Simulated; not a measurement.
## CrB4: equation of state with PBEsol

The system is CrB4.

```
Cr B
1.0
    -1.43585    2.37410    2.74280
     1.43585   -2.37410    2.74280
     1.43585    2.37410   -2.74280
Cr B
1 4
Direct
  0.00000 0.00000 0.00000
  0.53740 0.34410 0.19330
  0.46260 0.65590 0.80670
  0.84920 0.65590 0.19330
  0.15080 0.34410 0.80670
```

* Program: an electronic-structure code
* Task: equation of state
* Functional: PBEsol
* Potentials or basis: all-electron LAPW, scalar-relativistic
* Basis error allowed: 0.001 eV/atom
* k mesh: 11 × 11 × 11
* Occupations: fermi-dirac, width 0.05 eV
* Spin: collinear spin, ferromagnetic start
* Starting moments: [3.0, 0.0, 0.0, 0.0, 0.0] μB

```yaml
Equilibrium_volume: 7.29 Å³/atom
Bulk_modulus_at_fixed_shape_and_positions: 297 GPa
Pressure_derivative_of_the_bulk_modulus: 3.8
```

Energy against volume, from the lowest point:
```csv
volume (Å³/atom),energy (meV/atom)
7.031,8.75
7.181,1.32
7.330,0.00
7.480,4.23
7.629,13.49
7.779,27.30
7.929,45.24
```

All runs of the series together: 8.1 min on 4 threads of Intel(R) Xeon(R) Platinum 8488C (Sapphire Rapids) (shared host).

Caveat: the cell was scaled at fixed shape and fractional positions, which overstates the stiffness of a crystal with free parameters, most of all of layers and chains; the starting moments weren't kept.
